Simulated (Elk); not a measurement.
# AlAs under changes of volume

One of the cells (22.675 Å³/atom); the others are scaled copies at fixed shape and fractional positions:

```
As Al
1.0
     0.00000    2.83040    2.83040
     2.83040    0.00000    2.83040
     2.83040    2.83040    0.00000
As Al
1 1
Direct
  0.75000 0.75000 0.75000
  0.00000 0.00000 0.00000
```

| Property | Result |
| --- | --- |
| Program | Elk 11.2.3 (patched build) |
| Functional | PBEsol |
| Potentials or basis | APW+lo converged |
| rgkmax | 10 |
| k mesh | 8 × 8 × 8 |
| Occupations | fermi-dirac, width 0.05 eV |
| Spin | no spin polarisation |

```csv
volume (Å³/atom),energy over the lowest point (meV/atom),gap on the mesh (eV)
21.314,25.59,1.22
21.768,?,?
22.221,3.69,1.29
22.675,0.00,1.33
23.128,0.53,1.36
23.582,4.85,1.39
24.035,12.58,1.42
```

Task: What does the run at 21.768 Å³/atom give?

Result: Energy over the lowest point 12.05 meV/atom; gap on the mesh 1.26 eV.

Worked out: A Birch-Murnaghan fit of order 3 (a polynomial in V^(-2/3)) to the other rows has its minimum at 22.84 Å³/atom with B0 = V·E''(V) = 72 GPa and B' = 4.2. It gives 12.03 meV/atom at 21.768 Å³/atom, against the run's 12.05. A straight line through the other rows of the gap, of slope 1.67 eV per unit of ln V, gives 1.26 eV, against the run's 1.26.

Energies are extrapolated to zero smearing.

Caveats: some core charge leaks from the spheres.

A mesh can miss the band edges. Spin-orbit coupling on As is left out.

Timing: 7 timed runs behind this (PBEsol equation of state; inputs of 2 atoms) needed 91 s to 1.7 min of wall time each (median 95 s), on 4 threads of Arm Neoverse V1. Launch command: `OMP_NUM_THREADS=4 elk`. The hosts were shared, so the times are rough.
